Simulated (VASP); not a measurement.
Set up this calculation in VASP 6.6.1, as the native input.

* Task: single point
* Functional: PBEsol
* Potentials or basis: VASP PAW PBE potentials, release 64 (Cu, Ni)
* Cutoff: 520 eV
* k mesh: 21 × 21 × 21
* Occupations: gaussian, width 0.1 eV
* Spin: no spin polarisation
* Dipole correction: no
* Further INCAR settings: ALGO = Fast; EDIFF = 1e-06; NBANDS = 18

The structure of CuNi lies in POSCAR:

```
CuNi
1.0
    1.2357507533      0.7134610300      4.0652329282
   -1.2357507533      0.7134610300      4.0652329282
    0.0000000000     -1.4269220601      4.0652329282
Cu Ni
1 1
Direct
    0.0000000000      0.0000000000      0.0000000000
    0.5000000000      0.5000000000      0.5000000000
```

The cell comes from a database or a generator and needn't be the stable form of this composition.

One way to write it, as run:

INCAR

```
SYSTEM = CuNi
ALGO     = Fast           ! electronic algorithm
EDIFF    = 1E-6           ! SCF threshold, eV
ENCUT    = 520            ! plane-wave cutoff, eV
GGA      = PS             ! functional
ISIF     = 2              ! what is computed and relaxed
ISMEAR   = 0              ! smearing method
LASPH    = .True.         ! aspherical terms in the spheres
LCHARG   = .True.         ! write CHGCAR
LELF     = .True.         ! ELF
LREAL    = .False.        ! projectors in reciprocal space
LVHAR    = .True.       
LWAVE    = .False.        ! write WAVECAR
NBANDS   = 18             ! bands
NELM     = 100            ! most SCF steps
PREC     = Accurate       ! precision mode
SIGMA    = 0.1            ! smearing width, eV
```

KPOINTS

```
k-points
0
Gamma
  21 21 21
  0 0 0
```

Potentials or basis: VASP PAW PBE potentials, release 64 (Cu, Ni).

Launch:

```sh
$ cat potpaw_PBE.64/Cu/POTCAR potpaw_PBE.64/Ni/POTCAR > POTCAR
$ mpirun -np 1 vasp_std > vasp.out
```

Results of the run:

```yaml
Pressure: 0.6 GPa
Band_gap_on_the_k_mesh: none (metal or under the smearing width)
```

Caveat: the PAW data sets were made with another functional, which shifts forces and pressure a little.

It took 8.6 min on 1 thread of Intel(R) Xeon(R) Platinum 8488C (Sapphire Rapids), with other jobs on the host, peak memory 0.49 GiB.
